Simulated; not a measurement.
Here is a calculation.

The input input.yaml:

```yaml
crystal:
  lattice:
    - [5.9514, 0.0, 0.0]
    - [0.0, 6.6743, 0.0]
    - [0.0, 0.0, 3.179]
  atoms:
    - { symbol: Sb, position: [0.3188, 0.859, 0.5] }
    - { symbol: Sb, position: [0.6812, 0.141, 0.5] }
    - { symbol: Sb, position: [0.8188, 0.641, 0.0] }
    - { symbol: Sb, position: [0.1812, 0.359, 0.0] }
    - { symbol: Ru, position: [0.5, 0.5, 0.5] }
    - { symbol: Ru, position: [0.0, 0.0, 0.0] }
hamiltonian:
  xc: pbesol
  pseudopotentials: { kind: paw }
kpoints:
  mp_grid: { grid: [5, 4, 8] }
  band_path:
    path:
      - [[0.0, 0.0, 0.0], [0.0, 0.0, 0.5], [0.5, 0.0, 0.5], [0.5, 0.0, 0.0], [0.0, 0.0, 0.0], [0.0, 0.5, 0.0], [0.0, 0.5, 0.5], [0.5, 0.5, 0.5], [0.5, 0.5, 0.0], [0.0, 0.5, 0.0]]
      - [[0.5, 0.0, 0.0], [0.5, 0.5, 0.0]]
      - [[0.0, 0.5, 0.5], [0.0, 0.0, 0.5]]
      - [[0.5, 0.0, 0.5], [0.5, 0.5, 0.5]]
    npoints: 14
scf:
  occupations: { method: fermi_dirac, width: 0.05 }
  n_extra_bands: 15
output:
  forces: true
  stress: true
  eigenvalues: true
  fatbands: true
```

Potentials or basis: built-in PAW.

Launch:

```sh
$ dft run input.yaml --threads 2 --pin off --max-ram 5632MiB --backend cpu --events-out ev --progress --plain --runs-dir out
```

(1) Predict the band gap along the path.

(2) What does it give for the pressure?

(3) Estimate the largest force.

Answers

(1) none (metal or under the smearing width).

(2) -0.2 GPa.

(3) 0.169 eV/Å.

Caveat: spin-orbit coupling is left out, which moves the levels of the heavy elements; the PAW data sets come from PBE, with cores solved anew for the run's functional, which leaves a small shift of forces and pressure.

**Measured values to compare with.**

From “Huge Thermoelectric Power Factor: FeSb2 versus FeAs2 and RuSb2”, 2009, arxiv:0910.0784, for a bulk crystal of Sb2Ru: band gap 0.29 eV (from transport).

A measured gap of Sb2Ru is 0.29 eV (from transport; “Huge Thermoelectric Power Factor: FeSb2 versus FeAs2 and RuSb2”, 2009, arxiv:0910.0784); the calculated 0.00 eV misses it by -0.29 eV. Spin-orbit coupling on Ru, Sb is left out. The value is that of PBEsol, without temperature or zero-point motion. Semilocal functionals fall short of measured gaps as a rule.

Cost: the PBEsol band structure behind this (6 atoms in its input) took 33 s of wall time on 2 threads of Intel Xeon Platinum 8488C (Sapphire Rapids), with a peak memory of 0.88 GiB. The host was shared with other jobs. The program was a development build.
